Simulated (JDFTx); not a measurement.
Crystal: TlI.

```
CELL_PARAMETERS angstrom
4.19800 0.00000 0.00000
0.00000 4.19800 0.00000
0.00000 0.00000 4.19800
ATOMIC_POSITIONS crystal
Tl 0.00000 0.00000 0.00000
I 0.50000 0.50000 0.50000
```

- Program: JDFTx 1.7.0 (patched build)
- Task: single point
- Functional: PBE
- Potentials or basis: PseudoDojo-SR-PBE-0.4.1-standard (Tl) + PseudoDojo-SR-PBE-0.5-standard (I) with smoothed tails
- Cutoff: 952 eV
- Density cutoff: 7619 eV
- k mesh: 6 × 6 × 6
- Occupations: fermi-dirac, width 0.05 eV
- Spin: no spin polarisation

On this cell: pressure 1.2 GPa; largest force zero by symmetry; band gap on the k mesh 1.62 eV, indirect (least direct gap 1.98 eV).

The same run follows on a disturbed copy (atoms moved at random, drawn with an rms of 0.05 Å):

```
Tl I
1.0
     4.19800    0.00000    0.00000
     0.00000    4.19800    0.00000
     0.00000    0.00000    4.19800
Tl I
1 1
Direct
  0.99900 0.99330 0.00599
  0.49893 0.50474 0.49473
```

Problem. What does the disturbed cell give?

Solution. The energy moves by +0.3 meV/atom; pressure 1.2 GPa; largest force 0.020 eV/Å; band gap on the k mesh 1.62 eV, indirect (least direct gap 1.98 eV).

Forces in eV/Å, atoms in the order of the input:
```
Tl   0.000  0.014 -0.014
I    0.000 -0.014  0.014
```

Caveats: the empty levels aren't tightly converged; spin-orbit coupling is left out, which as a rule narrows the gap of such compounds by several tenths of an eV.

A k mesh can miss the band edges.

Of two timed runs behind this (PBE single point; inputs of 2 atoms), the shorter took 59 s of wall time and the longer 4.8 min, on one thread of Intel Xeon 6975P-C (Granite Rapids). Launch command: `jdftx -c 1 -i TlI.in -o TlI.out`. The hosts were shared with other jobs.
